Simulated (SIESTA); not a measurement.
SnSb:

```
Sb Sn
1.0
     3.80331    0.00000    0.00000
     0.00000    3.80331    0.00000
     0.00000    0.00000    3.80331
Sb Sn
1 1
Cartesian
  0.0000 0.0000 0.0000
  1.9017 1.9017 1.9017
```

Measurements of this composition are mostly on another form, of space group No. 166.

Base run:

| Quantity | Value |
| --- | --- |
| Program | SIESTA 5.4.2 |
| Functional | PBEsol |
| Potentials or basis | PseudoDojo 0.4 standard (PBEsol files) |
| Basis | DZP (energy shift 0.003 Ry; two zetas on semicore shells) |
| Grid cutoff | 500 Ry |
| Energy shift | 0.003 Ry |
| k mesh | 7 × 7 × 7 |
| Occupations | fermi-dirac, width 0.05 eV |
| Spin | no spin polarisation |

Its results: band gap on the k mesh none (metal or under the smearing width); pressure -1.3 GPa.

Question: The run is repeated on the same cell with these changes: functional from PBEsol to LDA; potentials or basis from PseudoDojo 0.4 standard (PBEsol files) to PseudoDojo 0.4 standard (LDA files). What comes out?

Answer: Band gap on the k mesh none (metal or under the smearing width); pressure -2.5 GPa.

Caveats: spin-orbit coupling is left out, which moves the levels of the heavy elements; the basis of atomic orbitals isn't converged, which shifts pressures, moduli and gaps.

Wall times with 2 atoms in the input: PBEsol band structure, 22 s; LDA band structure, 23 s. They ran on one thread of AMD EPYC 9R45 (Zen 5). This isn't a like-for-like benchmark. The hosts were shared with other jobs, which can slow a run.
